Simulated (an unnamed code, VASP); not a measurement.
AgBr in VASP and in the unnamed code

```
Ag Br
1.0
     3.60407    0.00000    0.00000
     0.00000    3.60407    0.00000
     0.00000    0.00000    3.60407
Ag Br
1 1
Direct
  0.00000 0.00000 0.00000
  0.50000 0.50000 0.50000
```

Measurements of this composition are mostly on another form, of space group No. 225.

Alike in both runs: task single point; functional PBEsol; k mesh 6 × 6 × 6; occupations gaussian, width 0.1 eV; no spin polarisation.

```csv
,VASP,unnamed code
version,VASP 6.6.1,unnamed code
potentials or method,"VASP PAW PBE potentials, release 64 (Ag, Br)","scalar-relativistic, plane waves, PAW"
plane-wave cutoff (eV),520,420
valence electrons in the cell,18,26
```

|  | VASP | unnamed code | unnamed code less VASP |
| --- | --- | --- | --- |
| gap on the k mesh at the Fermi level (eV) | none | none | - |
| pressure (GPa) | -4.1 | -4.1 | +0.02 |

A gap of «none» marks a metal or a gap that the smearing closes. The two sets of potentials don't hold the same shells in valence.

Caveats: the PAW data sets were made with another functional, which shifts forces and pressure a little (VASP).

Cost of the runs:

- unnamed code: 2.2 s of wall time on 1 thread of an Arm Neoverse N1, started by `dft run input.yaml --threads 1 --pin off --max-ram 1228MiB --backend cpu --events-out ev --progress --plain --runs-dir out`.

Each run was timed once on a shared host, so it is rough. A run may also have computed things that aren't shown. The unnamed code was a development build. These times show the scale of the cost.
